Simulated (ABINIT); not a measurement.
Crystal: Fe.

```
Fe
1.0
     2.43416    0.00000    0.00000
    -1.21708    2.10804    0.00000
     0.00000    0.00000    3.84193
Fe
2
Direct
  0.66667 0.33333 0.75000
  0.33333 0.66667 0.25000
```

This isn't the form of Fe at room conditions, which is bcc.

Base run:

- Program: ABINIT 10.8.3 (patched build)
- Functional: r2SCAN
- Potentials or basis: SG15 NC PBE v1.2
- Cutoff: 1306 eV
- k mesh: 12 × 12 × 7
- Occupations: fermi-dirac, width 0.05 eV
- Spin: collinear spin, ferromagnetic start
- Starting moments: [3.0, 3.0] μB

Its results: band gap on the k mesh none (metal or under the smearing width); pressure 61.1 GPa; net moment 5.33 μB per cell; site moments Fe +2.76 μB.

Task: The run is repeated on the same cell with these changes: potentials or basis from SG15 NC PBE v1.2 to JTH PAW PBE v2.0; cutoff from 1306 eV to 844 eV. What comes out?

Result: Band gap on the k mesh none (metal or under the smearing width); pressure 17.5 GPa; net moment 2.63 μB per cell; site moments Fe +1.38 μB.

Caveats: the pressure on the cell as given is tens of GPa (some runs); the potentials were made for another functional, which shifts forces and pressure (some runs); the PAW data sets were made with another functional, which shifts forces and pressure a little (some runs).

Run times: of two timed runs behind this (r2SCAN single point; inputs of 2 atoms), the shorter took 3.5 min of wall time and the longer 3.9 min, on 4 MPI ranks of Arm Neoverse V2. Launch command: `mpirun --bind-to none -np 4 abinit run.abi > log 2>&1`. The hosts were shared with other jobs, which can slow a run.
